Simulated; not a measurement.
The cell is AgAsSe2 (started from an entry of an open crystallographic database); cell and atoms were relaxed with r2SCAN. Space group R-3m (No. 166), trigonal; conventional cell a = 3.895 Å, c = 19.589 Å, 21.45 Å³ an atom. Ag is surrounded by 6 Se at 2.83 Å; As is surrounded by 6 Se at 2.73 Å; Se is surrounded by 3 As at 2.73 Å and 3 Ag at 2.83 Å.

The questions ask for values computed with an electronic-structure code on this geometry. (Simulation; no magnetic order is allowed.)

Given (8×8×8 mesh): With PBE the bands overlap by 0.09 eV (counted from 1, band 33 peaks at Γ–S₀ (0.60 of the way from Γ) and band 34 bottoms out at T): no gap.

Question: Estimate the gap with LDA on 8×8×8.

Answer: LDA gives no gap: the lowest nominally empty band dips 0.16 eV below the top of the last filled one (its bottom at T, the top at Γ–S₀ (0.60 of the way from Γ)), so the cell is a metal or semimetal at this level.

Question: What does PBE+SOC give for the gap (8×8×8 mesh)?

Answer: PBE+SOC gives no gap: the lowest nominally empty band dips 0.10 eV below the top of the last filled one (its bottom at T, the top at Γ–S₀ (0.60 of the way from Γ)), so the cell is a metal or semimetal at this level.

Question: Estimate the gap with r2SCAN on 8×8×8.

Answer: r2SCAN gives an indirect gap of 0.11 eV, from Γ–S₀ (0.60 of the way from Γ) to T; the least direct gap is 1.07 eV at F–Γ (0.60 of the way from F).

Question: Roughly how does the cost of the PBE+SOC run (8×8×8) compare with r2SCAN's (8×8×8)?

Answer: About 2.7 times as much (3 core-minutes against 70 core-seconds, on a shared machine).

Only the levels marked +SOC include spin-orbit coupling.

Where an edge lies off the special points, it is a point of the mesh or the k point where a search put PBE's edge or least direct gap, reused for the other functionals, whose own edges may lie a little apart; PBE's own value is read along its path and can be a few hundredths of an eV high.
